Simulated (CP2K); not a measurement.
Crystal: MgO.

```
Mg O
1.0
     2.96561    0.00000    0.00000
     1.48280    2.56829    0.00000
     1.48280    0.85610    2.42141
Mg O
1 1
Direct
  0.00000 0.00000 0.00000
  0.50000 0.50000 0.50000
```

The cell is a database's computed one.

Program: CP2K 2026.2. Alike in all runs: task band structure; potentials or basis POTENTIAL_UZH Mg GTH-PBE-q10, O GTH-PBE-q6; TZVP-MOLOPT-PBE-GTH basis; no spin polarisation; cell as given; k mesh 11 × 11 × 11; smearing fermi-dirac 0.05 eV.

Task: Order these runs on this cell by their pressure, lowest first.
A. level rev-vdW-DF2; cutoff of the non-local correlation (Ry) 300
B. level LDA
C. level vdW-DF2; cutoff of the non-local correlation (Ry) 300

Result: B (1.8 GPa), A (8.3 GPa), C (13.8 GPa).

Caveats: the potentials were made for another functional, which shifts forces and pressure; the basis of atomic orbitals isn't converged, which shifts pressures, moduli and gaps; the run breaks the cell's symmetry a little (some runs).

Runs at the PBE level aren't shown here.

Wall times with 2 atoms in the input: LDA band structure, 44 s; rev-vdW-DF2 band structure, 45 s; vdW-DF2 band structure, 53 s. They ran on one thread of Arm Neoverse V1. Launch command: `OMP_NUM_THREADS=1 cp2k.psmp -i mgo_bands.inp -o mgo_bands.out`. Each time covers all that its run computed. The hosts were shared, so the times are rough.
